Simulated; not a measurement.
**4 guesses for Al3Cu2 and where they end**

Method: DFT PBE, scalar-relativistic, plane waves, PAW. Settings: cutoff 420 eV, Γ-centred meshes spaced at most about 0.3 Å⁻¹, and about 0.25 Å⁻¹ or finer for metals (2π included), Gaussian smearing. No spin polarisation in the final relaxations.

Each guess was relaxed in cell and atoms at zero pressure, within the symmetry of its start. These are static total energies at zero pressure. Coordination counts all near atoms (those within 1.25 times the shortest distance at each site; a plus sign parts nearer from farther groups; a slash parts the counts of unlike sites).

```csv
guess,made from,start group,V start (Å³/atom),end group,V end (Å³/atom),coordination at the end,gap on mesh (eV),E over the lowest end (meV/atom)
1,random cell,Pmmm,16.9,Pmmm,21.4,"Al 6/8, Cu 2/6",0,635
2,random cell,P6/mmm,15.8,P6/mmm,18.3,"Al 6/2+6, Cu 2+3",0,603
3,random cell,P4/mmm,15.5,?,?,?,?,?
4,a Materials Project cell,P-3m1,14.5,P-3m1,15.0,"Al 11/6+6, Cu 8+3",0,0
```

Guess 3 as it starts:

```xyz
5
Lattice="3.8209 0.0000 0.0000 0.0000 3.8209 0.0000 0.0000 0.0000 5.3165" Properties=species:S:1:pos:R:3 pbc="T T T"
Al    1.9104    1.9104    0.0000
Al    0.0000    1.9104    2.6583
Al    1.9104    0.0000    2.6583
Cu    0.0000    1.9104    0.0000
Cu    1.9104    0.0000    0.0000
```

Problem. Predict the end of this guess and its energy over the lowest end.

Solution. It ends in space group P4/mmm (No. 123), with a = 4.653 Å, c = 4.724 Å, 20.5 Å³/atom and no gap. It lies 0.62 eV/atom over the lowest end, above guess 2 and below guess 1. Counting all near atoms, this end has Al 2/4, Cu 4 and the lowest (guess 4) has Al 11/6+6, Cu 8+3.

Space group P4/mmm (No. 123). a = 4.653 Å, b = 4.653 Å, c = 4.724 Å, α = 90.00°, β = 90.00°, γ = 90.00°
```tsv
atom	site	symmetry	x	y	z
Al	1c	4/mmm	0.5000	0.5000	0.0000
Al	2e	mmm.	0.0000	0.5000	0.5000
Cu	2f	mmm.	0.0000	0.5000	0.0000
```

Formation energies are uncorrected and refer to the elements' standard structures at the same level.

Problem. Is the lowest end bound against the elements?

Solution. Yes: its formation energy is −0.16 eV/atom. Whether it is stable depends on the other phases of the system, which aren't compared here.

The k mesh leaves some 4 meV/atom of noise in the energy of each metallic cell. Cells relaxed within their symmetry can be saddle points. Some candidate types were left out of the draw beforehand, so a known form may be missing.

Timing: 4 of the runs behind this (PBE cell relaxation; inputs of 5 atoms) took 35 to 60 s of wall time each, on one thread of Intel Xeon Platinum 8488C (Sapphire Rapids). Launch command: `dft run input.yaml --threads 1 --pin off --max-ram 2560MiB --backend cpu --events-out ev --progress --plain --runs-dir out`. The hosts were shared, so the times are rough. The program was a development build.
